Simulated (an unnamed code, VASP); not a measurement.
**Two plane-wave programs on ZrS**

```
Zr S
1.0
     0.00000    2.61426    2.61426
     2.61426    0.00000    2.61426
     2.61426    2.61426    0.00000
Zr S
1 1
Direct
  0.00000 0.00000 0.00000
  0.50000 0.50000 0.50000
```

Alike in both runs: task single point; functional PBEsol; k mesh 14 × 14 × 14; occupations gaussian, width 0.1 eV; no spin polarisation.

|  | VASP | unnamed code |
| --- | --- | --- |
| version | VASP 6.6.1 | unnamed code |
| potentials or method | VASP PAW PBE potentials, release 64 (Zr_sv, S) | scalar-relativistic, plane waves, PAW |
| plane-wave cutoff (eV) | 520 | 420 |
| valence electrons in the cell | 18 | 18 |

The unnamed code gave:

* gap on the k mesh at the Fermi level (eV): none
* pressure (GPa): -4.9

**Question.** Estimate VASP's values.

**Answer.** gap on the k mesh at the Fermi level (eV): none; pressure (GPa): -4.7.

A gap of «none» marks a metal or a gap that the smearing closes. The functional is the same, so the differences come from potentials, cutoffs and numerics.

Caveats: the PAW data sets were made with another functional, which shifts forces and pressure a little (VASP).

Time and hardware:

- unnamed code: 20 s of wall time on 1 thread of an Arm Neoverse V1, started by `dft run input.yaml --threads 1 --pin off --max-ram 2560MiB --backend cpu --events-out ev --progress --plain --runs-dir out`.

Each time is that of a single run on a shared host, so it is rough. A run may also have computed things that aren't shown. The unnamed code was a development build. These times show the scale of the cost.
